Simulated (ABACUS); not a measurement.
# Bi (Im-3m) in ABACUS: further runs

The runs below take Bi through band structure, equation of state, with BLYP.

Program: ABACUS 3.10.1. These are calculated values, not measurements. Logs are shortened: lines on timing, memory, paths and dates and some standing lists are left out, and cuts for length are marked.

## (1) Starting point

It takes space group Im-3m (No. 229, cubic). Conventional cell: a = 3.963 Å, b = 3.963 Å, c = 3.963 Å, α = 90.00°, β = 90.00°, γ = 90.00°. Bi (site symmetry m-3m) is surrounded by 8 Bi at 3.43 Å.

This isn't the form of Bi at room conditions, which is rhombohedral.

## (2) Band structure, BLYP

Contents of INPUT:

```
INPUT_PARAMETERS
suffix              Bi
calculation         nscf
basis_type          lcao
pseudo_dir          ./
orbital_dir         ./
symmetry            -1
dft_functional      GGA_X_B88+GGA_C_LYP
ecutwfc             100.0
pseudo_rcut         10
nspin               1
nbands              18
ks_solver           genelpa
smearing_method     fd
smearing_sigma      0.00367493
scf_thr             1e-07
scf_nmax            100
mixing_type         broyden
mixing_beta         0.7
init_chg            file
out_band            1
```

Contents of STRU:

```
ATOMIC_SPECIES
Bi 208.9804 83_Bi_15_2.4_2.8_pbe_n_v1.0.upf

NUMERICAL_ORBITAL
Bi_confined-atom_8au_2s2p2d.orb

LATTICE_CONSTANT
1.8897261246

LATTICE_VECTORS
3.4319383500 0.0000000000 0.0000000000
-1.1439794497 3.2356625066 0.0000000000
-1.1439794497 -1.6178312528 2.8021659291

ATOMIC_POSITIONS
Direct

Bi
0.0
1
0.0000000000 0.0000000000 0.0000000000 1 1 1
```

Contents of KPT:

```
K_POINTS
8
Line
0.00000000 0.00000000 0.00000000 10 // G
0.50000000 -0.50000000 0.50000000 10 // H
0.00000000 0.00000000 0.50000000 10 // N
0.00000000 0.00000000 0.00000000 10 // G
0.25000000 0.25000000 0.25000000 10 // P
0.50000000 -0.50000000 0.50000000 1 // H
0.25000000 0.25000000 0.25000000 10 // P
0.00000000 0.00000000 0.50000000 1 // N
```

Potentials or basis: SPMS ONCV 1.0 PBE, DZP LCAO (the cutoffs set its grid).

Launch:

```console
OMP_NUM_THREADS=1 mpirun -np 4 abacus > log
```

running log:

```text
ABACUS v3.10.1

               Atomic-orbital Based Ab-initio Computation at UStc

 ------------------------------------------------------------------------------------

 READING GENERAL INFORMATION
                           global_out_dir = OUT.Bi/
                           global_in_card = INPUT
                               pseudo_dir = ./
                              orbital_dir = ./
                                    DSIZE = 4
                                    GSIZE = 1

 READING UNITCELL INFORMATION
                                    ntype = 1
                  lattice constant (Bohr) = 1.88973
              lattice constant (Angstrom) = 1

 READING ATOM TYPE 1
                               atom label = Bi
                      L=0, number of zeta = 2
                      L=1, number of zeta = 2
                      L=2, number of zeta = 2
             number of atom for this type = 1

                        TOTAL ATOM NUMBER = 1
DIRECT COORDINATES
    atom                   x                   y                   z     mag                  vx                  vy                  vz
taud_Bi1            0.0000000000        0.0000000000        0.0000000000  0.0000        0.0000000000        0.0000000000        0.0000000000

                          Volume (Bohr^3) = 209.987
                             Volume (A^3) = 31.1169

 Lattice vectors: (Cartesian coordinate: in unit of a_0)
             +3.43194                  +0                  +0
             -1.14398            +3.23566                  +0
             -1.14398            -1.61783            +2.80217
 Reciprocal vectors: (Cartesian coordinate: in unit of 2 pi/a_0)
            +0.291381           +0.103019           +0.178433
                   -0           +0.309056           +0.178433
                   +0                  -0           +0.356867
 The esolver type has been set to : ksdft_lcao

                PAO radial cut off (Bohr) = 10

 Read in pseudopotential file is 83_Bi_15_2.4_2.8_pbe_n_v1.0.upf
                     pseudopotential type = NC
          exchange-correlation functional = PBE
                 nonlocal core correction = 1
                        valence electrons = 15
                                     lmax = 2
                           number of zeta = 3
                     number of projectors = 6
                           L of projector = 0
                           L of projector = 0
                           L of projector = 1
                           L of projector = 1
                           L of projector = 2
                           L of projector = 2
 XC functional updated to : GGA_X_B88+GGA_C_LYP
          exchange-correlation functional = GGA_X_B88+GGA_C_LYP
     initial pseudo atomic orbital number = 9

 SETUP THE ELECTRONS NUMBER
            electron number of element Bi = 15
      total electron number of element Bi = 15
            AUTOSET number of electrons:  = 15
                           occupied bands = 8
                                   NLOCAL = 18
                                   NBANDS = 18
                                   NBANDS = 18
                                   NLOCAL = 18

%%%%%%%%%%%%%%%%%%%%%%%%%%%%%%%%%%%%%%%%%%%%%%%%%%%%%%%%%%%%%%%%%%%%%%%%%%%%%%%%%%%%%%%%%%%%%%%%%%%%%%%%%%
 Warning: the number of valence electrons in pseudopotential > 5 for Bi: [Xe] 4f14 5d10 6s2 6p3
 Pseudopotentials with additional electrons can yield (more) accurate outcomes, but may be less efficient.
 If you're confident that your chosen pseudopotential is appropriate, you can safely ignore this warning.
%%%%%%%%%%%%%%%%%%%%%%%%%%%%%%%%%%%%%%%%%%%%%%%%%%%%%%%%%%%%%%%%%%%%%%%%%%%%%%%%%%%%%%%%%%%%%%%%%%%%%%%%%%

 SETUP THE PLANE WAVE BASIS
 energy cutoff for charge/potential (unit:Ry) = 400
            fft grid for charge/potential = [ 45, 45, 45 ]
                        fft grid division = [ 3, 3, 3 ]
        big fft grid for charge/potential = [ 15, 15, 15 ]
                                     nbxx = 900
                                     nrxx = 24300

 SETUP PLANE WAVES FOR CHARGE/POTENTIAL
                    number of plane waves = 28483
                         number of sticks = 1259

 PARALLEL PW FOR CHARGE/POTENTIAL
     PROC   COLUMNS(POT)             PW
        1            315           7122
        2            314           7119
        3            315           7121
        4            315           7121
 --------------- sum -------------------
        4           1259          28483
                            number of |g| = 357
                                  max |g| = 36.1685
                                  min |g| = 0.127354

----------- Double Check Mixing Parameters Begin ------------
mixing_type: broyden
mixing_beta: 0.7
mixing_gg0: 1
mixing_gg0_min: 0.1
mixing_ndim: 8
----------- Double Check Mixing Parameters End ------------

 SETUP K-POINTS
                                    nspin = 1
[... 20 lines left out ...]

 SETUP PLANE WAVES FOR WAVE FUNCTIONS
     energy cutoff for wavefunc (unit:Ry) = 100
              fft grid for wave functions = [ 45, 45, 45 ]
                    number of plane waves = 4537
                         number of sticks = 375

 PARALLEL PW FOR WAVE FUNCTIONS
     PROC   COLUMNS(POT)             PW
        1             94           1135
        2             93           1134
        3             94           1134
        4             94           1134
 --------------- sum -------------------
        4            375           4537

 SET NONLOCAL PSEUDOPOTENTIAL PROJECTORS
 max number of nonlocal projetors among all species is 6

 -------------------------------------------
 NONSELF-CONSISTENT
 -------------------------------------------

 SETUP SEARCHING RADIUS FOR PROGRAM TO SEARCH ADJACENT ATOMS
                  longest orb rcut (Bohr) = 8
   longest nonlocal projector rcut (Bohr) = 2.82
                     search radius (Bohr) = 21.6
              searching radius is (Bohr)) = 21.6
         searching radius unit is (Bohr)) = 1.89
                         PeriodicBoundary = 1
                        Radius(unit:lat0) = 11.5
                                   glayer = [ 6, 6, 6 ]
                             glayer_minus = [ 5, 5, 5 ]

Find the coordinate range of the input atom(unit:lat0).
                                  min_tau = [ -28.6, -24.3, -14 ]
                                  max_tau = [ 28.6, 24.3, 14 ]
                                BoxNumber = [ 11, 11, 11 ]

 SETUP EXTENDED REAL SPACE GRID FOR GRID INTEGRATION
                          real space grid = [ 45, 45, 45 ]
                 big cell numbers in grid = [ 15, 15, 15 ]
             meshcell numbers in big cell = [ 3, 3, 3 ]
                        extended fft grid = [ 23, 23, 23 ]
                dimension of extened grid = [ 62, 62, 62 ]
                            UnitCellTotal = 125
              Atom number in sub-FFT-grid = 1
    Local orbitals number in sub-FFT-grid = 18
                                ParaV.nnr = 12069
                                 init_chg = file
 try to read charge from file
 Read in the charge density: OUT.Bi//Bi-CHARGE-DENSITY.restart

 LCAO ALGORITHM --------------- ION=   1  ELEC=   1--------------------------------
[... levels at 62 k points of this process ...]

 Density error is 0.00000000000
----------------------------------------------------------
     Energy           Rydberg                 eV
----------------------------------------------------------
 E_KohnSham     -153.0741435193      -2082.6805683329
 E_KS(sigma->0) -153.0740362512      -2082.6791088750
 E_Harris       -153.0741435193      -2082.6805683329
 E_band         -4.4655505548        -60.7569322527
 E_one_elec     -31.3990610409       -427.2061420061
 E_Hartree      24.8152260445        337.6284713633
 E_xc           -37.1486712445       -505.4336020542
 E_Ewald        -109.3414227422      -1487.6663767203
 E_entropy(-TS) -0.0002145363        -0.0029189156
 E_descf        0.0000000000         0.0000000000
 E_exx          0.0000000000         0.0000000000
 E_Fermi        0.9302623094         12.6568680420
----------------------------------------------------------

 charge density convergence is achieved
 final etot is -2082.6805683 eV
 EFERMI = 12.656868042 eV

 STATE ENERGY(eV) AND OCCUPATIONS    NSPIN == 1
 1/62 kpoint (Cartesian) = 0.0000 0.0000 0.0000 (893 pws)
       1       -9.83936      0.0322581
       2       -9.83936      0.0322581
       3       -9.83936      0.0322581
       4       -9.70550      0.0322581
       5       -9.70550      0.0322581
       6      -0.413716      0.0322581
[... 10 lines left out ...]
      17        84.9849        0.00000
      18        84.9849        0.00000

 2/62 kpoint (Cartesian) = 0.014569 -0.010302 0.017843 (889 pws)
       1       -9.83582      0.0322581
       2       -9.83582      0.0322581
       3       -9.83457      0.0322581
       4       -9.70880      0.0322581
       5       -9.70504      0.0322581
       6      -0.323728      0.0322581
[... 10 lines left out ...]
      17        83.0712        0.00000
      18        86.0024        0.00000

 3/62 kpoint (Cartesian) = 0.029138 -0.020604 0.035687 (891 pws)
       1       -9.82522      0.0322581
       2       -9.82522      0.0322581
       3       -9.82068      0.0322581
       4       -9.71843      0.0322581
       5       -9.70487      0.0322581
       6     -0.0557805      0.0322581
[... 10 lines left out ...]
      17        71.1744        0.00000
      18        71.1744        0.00000

 4/62 kpoint (Cartesian) = 0.043707 -0.030906 0.053530 (894 pws)
       1       -9.80772      0.0322581
       2       -9.80772      0.0322581
       3       -9.79907      0.0322581
       4       -9.73351      0.0322581
       5       -9.70799      0.0322581
       6       0.383403      0.0322581
[... 10 lines left out ...]
      17        54.7785        0.00000
      18        54.7785        0.00000

 5/62 kpoint (Cartesian) = 0.058276 -0.041207 0.071373 (888 pws)
       1       -9.78394      0.0322581
       2       -9.78394      0.0322581
       3       -9.77188      0.0322581
       4       -9.75267      0.0322581
       5       -9.71767      0.0322581
       6       0.979178      0.0322581
[... 10 lines left out ...]
      17        46.5318        0.00000
      18        46.5318        0.00000

 6/62 kpoint (Cartesian) = 0.072845 -0.051509 0.089217 (881 pws)
       1       -9.77411      0.0322581
       2       -9.75527      0.0322581
       3       -9.75527      0.0322581
       4       -9.74178      0.0322581
       5       -9.73575      0.0322581
       6        1.70365      0.0322581
[... 10 lines left out ...]
      17        44.9731        0.00000
      18        44.9731        0.00000

[... levels at 56 further k points ...]

 --------------------------------------------
 !FINAL_ETOT_IS -2082.680568332856 eV
 --------------------------------------------

 Output bands in file: OUT.Bi/BANDS_1.dat
```

Run time: 0.83 s. Hardware: 4 MPI ranks of Intel Xeon Platinum 8488C (Sapphire Rapids), shared host; peak memory 0.36 GiB.

Levels at the corners of the path, in eV from the Fermi level:
| point | band 4 | band 5 | band 6 | band 7 | band 8 | band 9 | band 10 | band 11 | band 12 | band 13 |
| --- | --- | --- | --- | --- | --- | --- | --- | --- | --- | --- |
| Γ | -22.95 | -22.95 | -13.66 | 4.84 | 4.84 | 4.84 | 9.47 | 11.71 | 11.71 | 11.71 |
| H | -22.89 | -22.89 | -8.64 | -1.89 | -1.89 | -1.89 | 3.80 | 3.80 | 19.74 | 19.74 |
| N | -22.96 | -22.87 | -10.69 | -5.08 | 1.45 | 3.55 | 6.25 | 7.85 | 16.02 | 16.86 |
| Γ | -22.95 | -22.95 | -13.66 | 4.84 | 4.84 | 4.84 | 9.47 | 11.71 | 11.71 | 11.71 |
| P | -22.96 | -22.96 | -10.18 | -2.35 | -2.35 | -2.35 | 15.33 | 15.33 | 15.33 | 19.07 |
| H | -22.89 | -22.89 | -8.64 | -1.89 | -1.89 | -1.89 | 3.80 | 3.80 | 19.74 | 19.74 |
| P | -22.96 | -22.96 | -10.18 | -2.35 | -2.35 | -2.35 | 15.33 | 15.33 | 15.33 | 19.07 |
| N | -22.96 | -22.87 | -10.69 | -5.08 | 1.45 | 3.55 | 6.25 | 7.85 | 16.02 | 16.86 |

Caveat: the atomic orbitals were generated for these runs and aren't a published set; the density is read from an earlier self-consistent run, whose mesh may be coarse; the potentials were made for another functional, which shifts forces and pressure; spin-orbit coupling is left out, which moves the levels of the heavy elements; the basis of atomic orbitals isn't converged, which shifts pressures, moduli and gaps.

## (3) Equation of state, BLYP, 29.25 Å³/atom (volume scaled by 0.94)

Contents of run_abacus.py:

```python
"""ABACUS run from a structure file: ASE reads it, the script writes STRU, KPT and INPUT."""
import re
import subprocess
from ase.io import read
from ase.units import Bohr

atoms = read("POSCAR")
atoms = atoms[(-atoms.numbers).argsort(kind="stable")]  # ABACUS lists atoms element by element
pseudo = {'Bi': '83_Bi_15_2.4_2.8_pbe_n_v1.0.upf'}
orbital = {'Bi': 'Bi_confined-atom_8au_2s2p2d.orb'}
magmoms = None
kmesh = [8, 8, 8]
params = {
    'suffix': 'Bi',
    'calculation': 'scf',
    'basis_type': 'lcao',
    'pseudo_dir': './',
    'orbital_dir': './',
    'symmetry': 1,
    'dft_functional': 'GGA_X_B88+GGA_C_LYP',
    'ecutwfc': 100,
    'pseudo_rcut': 10,
    'nspin': 1,
    'nbands': 12,
    'ks_solver': 'scalapack_gvx',
    'smearing_method': 'fd',
    'smearing_sigma': 0.00367493,
    'scf_thr': 1e-07,
    'scf_nmax': 100,
    'mixing_type': 'broyden',
    'mixing_beta': 0.7,
    'cal_force': 1,
    'cal_stress': 1,
    'out_mul': 1,
}

symbols = atoms.get_chemical_symbols()
elements = list(dict.fromkeys(symbols))
lines = ["ATOMIC_SPECIES"] + [f"{e} {atoms.get_masses()[symbols.index(e)]:.4f} {pseudo[e]}" for e in elements]
if orbital:
    lines += ["", "NUMERICAL_ORBITAL"] + [orbital[e] for e in elements]
lines += ["", "LATTICE_CONSTANT", f"{1 / Bohr:.10f}", "", "LATTICE_VECTORS"]
lines += [" ".join(f"{x:.10f}" for x in v) for v in atoms.cell]
lines += ["", "ATOMIC_POSITIONS", "Direct"]
for e in elements:
    lines += ["", e, "0.0", str(symbols.count(e))]
    for i, p in enumerate(atoms.get_scaled_positions(wrap=False)):
        if symbols[i] == e:
            mag = "" if magmoms is None else " mag " + " ".join(str(x) for x in (magmoms[i] if isinstance(magmoms[i], list) else [magmoms[i]]))
            lines.append(" ".join(f"{x:.10f}" for x in p) + " 1 1 1" + mag)
open("STRU", "w").write("\n".join(lines) + "\n")
open("KPT", "w").write("K_POINTS\n0\nGamma\n%d %d %d 0 0 0\n" % tuple(kmesh))
open("INPUT", "w").write("INPUT_PARAMETERS\n" + "".join(f"{k:<20s}{v}\n" for k, v in params.items()))

done = subprocess.run(['mpirun', '-np', '4', 'abacus'])
if done.returncode:
    raise SystemExit(done.returncode)
log = open("OUT.Bi/running_scf.log").read()
print("final energy (eV):", re.findall(r"FINAL_ETOT_IS (\S+)", log))
```

Contents of POSCAR:

```
Bi
1.0
   -1.9409818243      1.9409818243      1.9409818243
    1.9409818243     -1.9409818243      1.9409818243
    1.9409818243      1.9409818243     -1.9409818243
Bi
1
Direct
    0.0000000000      0.0000000000      0.0000000000
```

Potentials or basis: SPMS ONCV 1.0 PBE, DZP LCAO (the cutoffs set its grid).

Launch:

```console
OMP_NUM_THREADS=1 python run_abacus.py > log
```

Run time: 4.4 s. Hardware: 4 MPI ranks of Intel Xeon Platinum 8488C (Sapphire Rapids), shared host; peak memory 0.36 GiB.

Results (log left out):

- Free energy: -2082.4268 eV
- Pressure: 11.5 GPa
- Band gap on the k mesh: none (metal or under the smearing width)

Caveat: the atomic orbitals were generated for these runs and aren't a published set; the potentials were made for another functional, which shifts forces and pressure; spin-orbit coupling is left out, which moves the levels of the heavy elements; the basis of atomic orbitals isn't converged, which shifts pressures, moduli and gaps.

## (4) Equation of state, BLYP, 30.49 Å³/atom (volume scaled by 0.98)

run_abacus.py is that of step 3.

Contents of POSCAR:

```
Bi
1.0
   -1.9681319396      1.9681319396      1.9681319396
    1.9681319396     -1.9681319396      1.9681319396
    1.9681319396      1.9681319396     -1.9681319396
Bi
1
Direct
    0.0000000000      0.0000000000      0.0000000000
```

Launch:

```console
OMP_NUM_THREADS=1 python run_abacus.py > log
```

It took 4.4 s on 4 MPI ranks of Intel Xeon Platinum 8488C (Sapphire Rapids), shared host; peak memory 0.4 GiB.

Results (log left out):

* Free energy: -2082.5017 eV
* Pressure: 7.9 GPa
* Band gap on the k mesh: none (metal or under the smearing width)

Caveat: the atomic orbitals were generated for these runs and aren't a published set; the potentials were made for another functional, which shifts forces and pressure; spin-orbit coupling is left out, which moves the levels of the heavy elements; the basis of atomic orbitals isn't converged, which shifts pressures, moduli and gaps.

## (5) Equation of state, BLYP, 31.74 Å³/atom (volume scaled by 1.02)

run_abacus.py is that of step 4.

Contents of POSCAR:

```
Bi
1.0
   -1.9945529707      1.9945529707      1.9945529707
    1.9945529707     -1.9945529707      1.9945529707
    1.9945529707      1.9945529707     -1.9945529707
Bi
1
Direct
    0.0000000000      0.0000000000      0.0000000000
```

Launch:

```console
OMP_NUM_THREADS=1 python run_abacus.py > log
```

Wall time 5.3 s (4 MPI ranks of Intel Xeon Platinum 8488C (Sapphire Rapids), shared host); peak memory 0.4 GiB.

It converged, with:

```yaml
Free_energy: -2082.5520 eV
Pressure: 5.1 GPa
Band_gap_on_the_k_mesh: none (metal or under the smearing width)
```

Caveat: the atomic orbitals were generated for these runs and aren't a published set; the potentials were made for another functional, which shifts forces and pressure; spin-orbit coupling is left out, which moves the levels of the heavy elements; the basis of atomic orbitals isn't converged, which shifts pressures, moduli and gaps.

## (6) Equation of state, BLYP, 32.98 Å³/atom (volume scaled by 1.06)

run_abacus.py is that of step 5.

Contents of POSCAR:

```
Bi
1.0
   -2.0202919770      2.0202919770      2.0202919770
    2.0202919770     -2.0202919770      2.0202919770
    2.0202919770      2.0202919770     -2.0202919770
Bi
1
Direct
    0.0000000000      0.0000000000      0.0000000000
```

Potentials or basis: SPMS ONCV 1.0 PBE, DZP LCAO (the cutoffs set its grid).

Launch:

```console
OMP_NUM_THREADS=1 python run_abacus.py > log
```

Wall time 4.2 s (4 MPI ranks of Intel Xeon Platinum 8488C (Sapphire Rapids), shared host); peak memory 0.4 GiB.

Results (log left out):

```yaml
Free_energy: -2082.5824 eV
Pressure: 2.8 GPa
Band_gap_on_the_k_mesh: none (metal or under the smearing width)
```

Caveat: the atomic orbitals were generated for these runs and aren't a published set; the potentials were made for another functional, which shifts forces and pressure; spin-orbit coupling is left out, which moves the levels of the heavy elements; the basis of atomic orbitals isn't converged, which shifts pressures, moduli and gaps.

## (7) Equation of state, BLYP

No new run: the results of the series are fitted here.

What came out:

```
Equilibrium volume : 34.98 Å³/atom (rough: see the caveat)
Bulk modulus       : 41 GPa (rough)
```

Energy against volume, from the lowest point:
| volume (Å³/atom) | energy (meV/atom) |
| --- | --- |
| 29.250 | 155.57 |
| 30.495 | 80.66 |
| 31.739 | 30.40 |
| 32.984 | 0.00 |

Caveat: the atomic orbitals were generated for these runs and aren't a published set; the minimum lies near or beyond the end of the volumes run; the potentials were made for another functional, which shifts forces and pressure; spin-orbit coupling is left out, which moves the levels of the heavy elements; the basis of atomic orbitals isn't converged, which shifts pressures, moduli and gaps.
